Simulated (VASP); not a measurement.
The system is HfSeS.

```
Hf Se S
1.0
     3.70204    0.00000    0.00000
    -1.85102    3.20606    0.00000
     0.00000    0.00000    6.28316
Hf Se S
1 1 1
Direct
  0.66667 0.33333 0.98812
  0.00000 0.00000 0.24248
  0.33333 0.66667 0.76939
```

The cell comes from a database or a generator and needn't be the stable form of this composition.

```yaml
Program: VASP 6.6.1
Task: relaxation of cell and atoms
Functional: PBE
Potentials_or_basis: VASP PAW PBE potentials, release 64 (Hf_pv, Se, S)
Cutoff: 600 eV
k_mesh: 9 × 9 × 6
Occupations: gaussian, width 0.02 eV
Spin: no spin polarisation
```

At the start: pressure 1.4 GPa; volume 24.86 Å³/atom.

Question: How do energy, volume and symmetry change on relaxing?

Answer: Over 27 steps the energy falls by 5.9 meV/atom and the volume is 27.11 Å³/atom (+9.1 %); space group P3m1 (No. 156, to 0.05 Å).

The path:
```
step  energy change (eV)  largest force (eV/Å)  pressure (GPa)  volume (Å³)
   1              0.0000                0.2663            1.40        74.57
   2              0.0011                0.3194           -1.64        76.94
   3             -0.0067                0.0530           -0.11        75.70
   4             -0.0080                0.0621            0.00        75.68
   5             -0.0085                0.1051            0.12        75.66
   6             -0.0094                0.0803            0.12        75.87
   7             -0.0104                0.1206            0.14        76.29
   8             -0.0112                0.1091            0.09        76.54
   9             -0.0132                0.0732           -0.06        77.32
  10             -0.0147                0.0740           -0.31        78.87
  11             -0.0152                0.0716           -0.15        79.02
  12             -0.0156                0.0766            0.10        79.26
  13             -0.0156                0.0895            0.17        79.32
  14             -0.0163                0.0658            0.15        79.60
  15             -0.0173                0.0459            0.09        80.44
  16             -0.0173                0.0794            0.07        80.77
  17             -0.0176                0.0388           -0.06        81.09
  18             -0.0176                0.0403           -0.09        81.16
  19             -0.0177                0.0175            0.04        81.16
  20             -0.0177                0.0176            0.02        81.16
  21             -0.0177                0.0091            0.03        81.20
  22             -0.0177                0.0031            0.04        81.23
  23             -0.0177                0.0044            0.04        81.25
  24             -0.0177                0.0089           -0.04        81.37
  25             -0.0177                0.0027            0.00        81.31
  26             -0.0177                0.0034           -0.01        81.32
  27             -0.0177                0.0048           -0.01        81.34
```

Final structure:
```
CELL_PARAMETERS angstrom
3.70621 0.00000 0.00000
-1.85310 3.20967 0.00000
0.00000 0.00000 6.83773
ATOMIC_POSITIONS crystal
Hf 0.66667 0.33333 0.98839
Se 0.00000 0.00000 0.22615
S 0.33333 0.66667 0.78546
```

Caveat: this functional lacks dispersion, which binds the layers, so the pressure and a relaxed spacing across them are unreliable.

Cost: the PBE cell relaxation behind this (3 atoms in its input) took 11 min (wall time) on one MPI rank of Intel Xeon 6975P-C (Granite Rapids). The command was `mpirun -np 1 vasp_std > vasp.out`. The host was shared, so the time is rough.
